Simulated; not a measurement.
This input for NaBi was spoiled on purpose:

```yaml
crystal:
  lattice:
    - [3.4550171413, 0.0, 0.0]
    - [0.0, 3.4550171413, 0.0]
    - [0.0, 0.0, 4.8764835216]
  atoms:
    - { symbol: Bi, position: [0.0, 0.0, 0.0] }
    - { symbol: Na, position: [0.5, 0.5, 0.5] }
basis:
  ecutwfc: 420
  ecutrho_ratio: 2
kpoints:
  mp_grid: { grid: [10, 10, 8] }
hamiltonian:
  xc: pbe
scf:
  occupations: { method: gaussian, width: 0.05 }
  max_iter: 80
output:
  forces: true
  stress: true
```

Launched as:
```sh
dft run input.yaml --threads 4 --pin off --max-ram 7168MiB --backend cpu --events-out ev --progress --plain --runs-dir out
```

What the program printed:

```
Warning: basis.ecutrho_ratio = 2 (ecutrho = 840 eV) is below the records' recommended 1680 eV
```

SCF trace (energy estimate counted from the last row):
| iteration | ΔE (eV) | density residual (eV) |
| --- | --- | --- |
| 1 | -0.008 | 1.92e-2 |
| 2 | -3.3e-03 | 9.77e-3 |
| 3 | -2.7e-04 | 6.77e-4 |
| 4 | -1.1e-04 | 2.28e-4 |
| 5 | -1.0e-04 | 2.98e-5 |
| 6 | -1.0e-06 | 3.11e-6 |
| 7 | 0.000 | 4.89e-7 |
| 8 | 0.000 | 6.75e-8 |

```
SCF 1 converged in 8 iterations: F = -13883.589380 eV  dr2 = 6.75e-8
SCF converged after 8 iterations
Free energy (F): -13883.589380 eV
E sigma→0 (E₀):  -13883.588787 eV
Entropy (-TS):   -0.001187 eV (-0.593 meV/atom)
Fermi energy:    7.228510 eV
--- Forces (eV/Å), atoms counted from 1 ---
  atom   1  Bi     0.00000000     0.00000000     0.00000000
  atom   2  Na     0.00000000     0.00000000     0.00000000
--- Stress (GPa, compression-positive) ---
        0.054333       0.000000       0.000000
        0.000000       0.054333       0.000000
        0.000000       0.000000       0.057579
  P = ⅓ Tr σ = 0.0554 GPa (0.554 kbar)
settings of this run that can trade accuracy for cost: basis.ecutrho_ratio < 4. Do not mix this run's numbers with those of runs without the same settings; the input reference describes each key
```

What is wrong with it?

A density cutoff of only 2 times the waves' cutoff, where the density, a product of two waves, needs 4 times. Against the sound input: basis.ecutrho_ratio: 4 → 2 (the cap on iterations is only a precaution).

The run converged all the same; its warnings (cutoff below recommended) point to the fault. Its energy lies -1 meV/atom from the sound one. Run time: 2.9 s on 4 threads of Intel(R) Xeon(R) Platinum 8259CL CPU @ 2.50GHz (Skylake/Cascade Lake), on a shared host, peak memory 0.45 GiB. The run before the change (PBE, 420 eV, 10×10×8 mesh) gave:

```tsv
run	P (GPa)	gap on the mesh (eV)	cell moment (μB)	largest force component (eV/Å)
sound	0.0	metal	–	0.000
spoiled	0.1	metal	–	0.000
```

The chain of runs began from a structure of the Materials Project database, expanded in volume; all values here are this work's own. Such entries can be computed or ordered models and not known phases.
